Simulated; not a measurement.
# ZnCu

**What was measured.** A cell as deposited of cubic ZnCu (space group Pm-3m), temperature not stated, from the Crystallography Open Database (1963), has a = 2.945 Å and 12.77 Å³/atom.

Computed with an electronic-structure code (plane waves, PAW, 420 eV cutoff): PBE, scalar-relativistic, no spin polarisation, Γ-centred 12×12×12 mesh, 0.05 eV Gaussian smearing; PAW files: the program's generated set soft_2.

```cif
data_structure
_symmetry_space_group_name_H-M 'P 1'
_symmetry_Int_Tables_number 1
_cell_length_a 2.9652
_cell_length_b 2.9652
_cell_length_c 2.9652
_cell_angle_alpha 90.000
_cell_angle_beta 90.000
_cell_angle_gamma 90.000
_cell_volume 26.07
loop_
_atom_site_label
_atom_site_type_symbol
_atom_site_fract_x
_atom_site_fract_y
_atom_site_fract_z
_atom_site_occupancy
Zn1 Zn 0.50000 0.50000 0.50000 1
Cu1 Cu 0.00000 0.00000 0.00000 1
```

The chain of runs began from a cell as deposited in COD, expanded in volume.

The geometry was relaxed with PBE and stays fixed; the gap of the first row includes a band path, the others are on their meshes. A negative pressure means that the level wants a smaller cell.

| level | k-mesh | gap (eV) | P (GPa) | rough cost (core-min) |
| --- | --- | --- | --- | --- |
| PBE | 12×12×12 | metal | 0.0 | – |
| LDA | 12×12×12 | metal | -11.7 | 0.05 |
| PBEsol | 12×12×12 | metal | -6.7 | 0.05 |
| PBE with spin–orbit coupling | 12×12×12 | metal | 0.0 | 0.4 |
| HSE06 | 8×8×8 | metal | 0.2 | 1.4 |

(1) And under r²SCAN (12×12×12, 500 eV): gap, pressure?

Answer:

(1) Gap zero (metallic), pressure -5.5 GPa; cost roughly 8 core-seconds.

**Reading the ladder.**

To first order a pressure P at this geometry moves the equilibrium volume by ΔV/V ≈ P/B0, with B0 = 114 GPa from PBE's equation of state: r²SCAN −5.51/114.5 = −4.8 %, about 12.4 Å³/atom; PBEsol −6.74/114.5 = −5.9 %, about 12.3 Å³/atom; LDA −11.71/114.5 = −10.2 %, about 11.7 Å³/atom (from 13.04). These are estimates, not relaxations, and those over 6 % overshoot where the cell shrinks, since it stiffens.

The database's cell has 12.77 Å³/atom; among these estimates PBE comes closest.

The pressures rise from LDA over PBEsol to PBE. The gradient terms favour an uneven density and so weaken the binding; PBEsol's are smaller than PBE's, and LDA has none.

**Comparison.** The computed cell (2.965 Å, 13.04 Å³/atom) differs from the database's by +2.1 % in volume, about +0.7 % in length. PBE usually overestimates volumes by a few per cent. The static lattice also lacks zero-point motion and thermal expansion, roughly 0.8 to 2.1 % in volume at 300 K (room temperature assumed) by Grüneisen's rule, γ·3k_BT/(B0·V0) with γ of 1 to 2.5, so its own overestimate is larger than the figure.

The hybrid's mesh is coarser. The hybrid's pressure is less tightly converged. Pressures are a third of the stress tensor's trace; costs are rough, on shared cores (Arm Neoverse V2).

ZnCu is metallic at every level, as expected for ordered β-brass, a Hume-Rothery electron compound. Copper and zinc contribute s and p electrons to a broad, partly filled band, while the copper d states lie below the Fermi level and those of zinc deeper still. Changing the functional therefore alters the cohesion without opening a gap. Spin–orbit coupling leaves the pressure unchanged, which fits nearly filled d shells in fairly light atoms, where the splitting largely cancels in the total energy.

PBE's lead in volume is less secure than it looks. If the deposited cell was measured near room temperature, removing the thermal and zero-point expansion shifts the reference towards the smaller r²SCAN estimate, which then probably comes closer than PBE. HSE06 stays near PBE in pressure, which suggests that exact exchange has little net effect on the equilibrium volume here. The calculations don't establish the ordered phase's stability against disorder on the lattice or separation into neighbouring brass phases.
